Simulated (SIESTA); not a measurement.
The system is CrAgS2.

```xyz
4
Lattice="1.7487 1.0096 6.8270 -1.7487 1.0096 6.8270 0.0000 -2.0192 6.8270" Properties=species:S:1:pos:R:3 pbc="T T T"
Ag    0.0000    0.0000   17.2860
Cr    0.0000    0.0000    0.0000
S     0.0000    0.0000    5.4459
S     0.0000    0.0000   14.9245
```

Base run:

* Program: SIESTA 5.4.2
* Functional: PBEsol
* Potentials or basis: PseudoDojo 0.4 standard (PBEsol files)
* Basis: DZP (energy shift 0.003 Ry; two zetas on semicore shells)
* Grid cutoff: 800 Ry
* Energy shift: 0.003 Ry
* k mesh: 9 × 9 × 9
* Occupations: fermi-dirac, width 0.05 eV
* Spin: collinear spin, ferromagnetic start
* Starting moments: [0.0, 3.0, 0.0, 0.0] μB

Its results: band gap on the k mesh 0.67 eV, indirect (least direct gap 0.79 eV); pressure -3.0 GPa; net moment 3.00 μB per cell; site moments Ag +0.00; Cr +3.19; S -0.06, -0.13 μB; largest force 0.728 eV/Å.

The run is repeated on the same cell with these changes: functional from PBEsol to LDA; potentials or basis from PseudoDojo 0.4 standard (PBEsol files) to PseudoDojo 0.4 standard (LDA files). What comes out?

Band gap on the k mesh 0.47 eV, indirect (least direct gap 0.69 eV); pressure -6.3 GPa; net moment 3.00 μB per cell; site moments Ag +0.01; Cr +3.14; S -0.04, -0.11 μB; largest force 0.782 eV/Å.

Caveats: short orbitals over semicore shells can move pressures by several GPa; the basis of atomic orbitals isn't converged, which shifts pressures, moduli and gaps; a cell with one magnetic atom can't hold antiferromagnetic order, which such compounds often take.

Wall times with 4 atoms in the input: LDA band structure, 11 min; PBEsol band structure, 12 min. They ran on one thread of Arm Neoverse V2. Launch command: `siesta CrAgS2.fdf > CrAgS2.out 2>&1`. The times give a sense of scale, and aren't a controlled comparison. The hosts were shared, so the times are rough.
